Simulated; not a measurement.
# Does relaxation matter for the field gradients of NaF with Rb replacing Na?

Start: a supercell of NaF (rock salt type, Fm-3m) built from a Materials Project structure (computed, not necessarily an observed phase), with all atoms left at the host's positions.

```cif
data_RbNa26F27
_symmetry_space_group_name_H-M 'Fm-3m'
_symmetry_Int_Tables_number 225
_cell_length_a 13.7154
_cell_length_b 13.7154
_cell_length_c 13.7154
_cell_angle_alpha 90.000
_cell_angle_beta 90.000
_cell_angle_gamma 90.000
loop_
_atom_site_label
_atom_site_type_symbol
_atom_site_symmetry_multiplicity
_atom_site_Wyckoff_symbol
_atom_site_fract_x
_atom_site_fract_y
_atom_site_fract_z
Rb Rb 4 a 0.0000 0.0000 0.0000
Na2 Na 48 h 0.1667 0.1667 0.0000
Na5 Na 32 f 0.3333 0.1667 0.1667
Na15 Na 24 e 0.5000 0.5000 0.3333
F28 F 32 f 0.1667 0.1667 0.1667
F30 F 24 e 0.5000 0.5000 0.1667
F32 F 48 i 0.5000 0.3333 0.3333
F41 F 4 b 0.5000 0.5000 0.5000
```

One atom of each set is listed; the run and its k-mesh use a cell of 54 atoms with edges of 9.70, 9.70, 9.70 Å.

All values are calculated (DFT, PBE, plane waves and PAW, scalar-relativistic, 420 eV cutoff, Γ-centred 3×3×3 k-points, Fermi–Dirac smearing 0.01 eV), not measured.

The largest force at the start is 2.5 eV/Å. Relaxing the ions at fixed cell moves them by 0.218 Å at most (atom 30, F) and 0.078 Å rms.

```tsv
site	moved (Å)	first shell before	first shell after	V_zz before (10²¹ V/m²)	η before
Rb	0.000	6 F at 2.29 Å	6 F at 2.50 Å	0.00	–
Na2	0.039	6 F at 2.29 Å	6 F at 2.26–2.32 Å	-0.062	0.90
Na15	0.065	6 F at 2.29 Å	6 F at 2.13–2.28 Å	-0.071	0.00
F28	0.006	6 Na at 2.29 Å	6 Na at 2.28–2.29 Å	0.054	0.00
F30	0.218	5 Na at 2.29 Å, 1 Rb at 2.29 Å	5 Na at 2.13–2.32 Å, 1 Rb at 2.50 Å	-3.20	0.00
F32	0.006	6 Na at 2.29 Å	6 Na at 2.26–2.28 Å	-0.037	0.26
```

Problem. What are V_zz and η after the relaxation?

Solution. 

```json
{"site": "Rb", "V_zz after": "0.00", "η after": "–", "change of V_zz": "0.00"}
{"site": "Na2", "V_zz after": "0.48", "η after": "0.76", "change of V_zz": "–"}
{"site": "Na15", "V_zz after": "-0.77", "η after": "0.00", "change of V_zz": "-0.70"}
{"site": "F28", "V_zz after": "0.23", "η after": "0.00", "change of V_zz": "+0.18"}
{"site": "F30", "V_zz after": "-2.18", "η after": "0.00", "change of V_zz": "+1.02"}
{"site": "F32", "V_zz after": "-0.67", "η after": "0.26", "change of V_zz": "-0.63"}
```

The largest change of V_zz along a kept axis is on F30, from -3.20 to -2.18. In per cent, |V_zz| changes by -32 on F (all sites that start above 0.5). On Na2 the largest principal value lies along another axis in the second run, so the two V_zz can't be compared directly. Other sites with |V_zz| of 0.02 or less aren't listed.

The defect repeats with the cell of 54 atoms, so it feels its images: sites between two images don't show the values beside a lone defect, and zeros or small values of η there can come from the images' arrangement. Without spin–orbit coupling (the program notes it for Rb) the gradients can shift by some per cent, and by up to a factor of two, as the program warns.
Before: The cell keeps the host's lattice, where the PBE pressure is 8 GPa. The neighbours have not yet relaxed around the defect (largest force 2.5 eV/Å), so a real crystal will differ.
After: The relaxation keeps the site symmetry m-3m of the start, so the impurity can't leave its site; a start off the site could end lower. The cell keeps the host's lattice, where the PBE pressure is 7 GPa.

Cost: of two timed runs behind this (inputs of 54 atoms), the shorter took 2 min of wall time and the longer 5.6 min, on one thread of Arm Neoverse V1. Launch command: `dft run input.yaml --threads 1 --pin off --max-ram 3072MiB --backend cpu --events-out ev --progress --plain --runs-dir out`. The machines were shared, so the times are rough. The program was a development build.
